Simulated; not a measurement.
What moves the gap on the k mesh of AgI?

```xyz
2
Lattice="0.0000 3.0335 3.0335 3.0335 0.0000 3.0335 3.0335 3.0335 0.0000" Properties=species:S:1:pos:R:3 pbc="T T T"
Ag    0.0000    0.0000    0.0000
I     3.0335    3.0335    3.0335
```

Atom numbers follow the list: Ag1, I2.

The cell is COD entry 1509386, as deposited and not checked against the literature; nothing was relaxed.

Theory: DFT, PBE, all-electron LAPW, scalar-relativistic.

Sampling and basis: a Γ-centred 8×8×8 k mesh, Fermi–Dirac smearing of 0.02 eV, basis error target 0.25 meV/atom, no spin polarisation.

Spin–orbit coupling is off unless a change turns it on.

Spin–orbit coupling changes the gaps of such heavy atoms strongly.

In this reference run the gap on the k mesh is 0.60 eV. Each change below is made alone, on the same k mesh, with fractional coordinates held unless an atom is moved; x, y and z are the Cartesian axes.

Question: Order the changes by the shift of the gap on the k mesh, most negative first.
A. equal xy, yz and zx engineering shear strains of +2 %
B. volume scaled by 0.9405
C. spin-orbit coupling on
D. volume scaled by 1.01
E. volume scaled by 1.03
F. volume scaled by 0.97

Answer: C (-0.24 eV), B (-0.17 eV), F (-0.08 eV), A (-0.02 eV), D (+0.03 eV), E (+0.08 eV).

Cost: 7 timed runs behind this (inputs of 2 atoms) took 11 to 85 s of wall time each (median 12 s), on one thread of Intel Xeon Platinum 8259CL (Skylake/Cascade Lake) or Intel Xeon Platinum 8488C (Sapphire Rapids), where recorded. Some hosts were shared with other jobs. The program was a development build.
